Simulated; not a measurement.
# One geometry of Al3Ru2, one setting changed: functional

Method: plane-wave DFT with PAW. The atoms stay where they are, in a cell that isn't relaxed at these levels; pressure is positive in compression.

```yaml
crystal:
  lattice:
    - [-1.53890, 1.53890, 7.14310]
    - [1.53890, -1.53890, 7.14310]
    - [1.53890, 1.53890, -7.14310]
  atoms:
    - { symbol: Al, position: [0.00000, 0.00000, 0.00000] }
    - { symbol: Al, position: [0.80618, 0.80618, 0.00000] }
    - { symbol: Al, position: [0.19382, 0.19382, 0.00000] }
    - { symbol: Ru, position: [0.60587, 0.60587, 0.00000] }
    - { symbol: Ru, position: [0.39413, 0.39413, 0.00000] }
```

```
occupation rule : Gaussian smearing, 0.1 eV
spin treatment  : unpolarised
```

```
functional mesh cutoff (eV) gap on mesh (eV) P (GPa) largest force (eV/Å)
    PBEsol  16×16×16          420             metal     -1.0                 0.032
       LDA  16×16×16          420             metal     -5.5                 0.150
```

Question: What do the runs give for PBE, r2SCAN?

Answer: They give:

```csv
functional,mesh,cutoff (eV),gap on mesh (eV),P (GPa),largest force (eV/Å)
PBE,16×16×16,420,metal,4.0,0.082
r2SCAN,16×16×16,500,metal,-0.2,0.009
```

Wall-clock times with 5 atoms in the input: PBE single point, 29 s; LDA single point, 30 s; PBEsol single point, 37 s; r2SCAN single point, 73 s. They ran on one thread of Arm Neoverse V1. Each time covers all that its run computed. The hosts were shared, so the times are rough. The program was a development build.
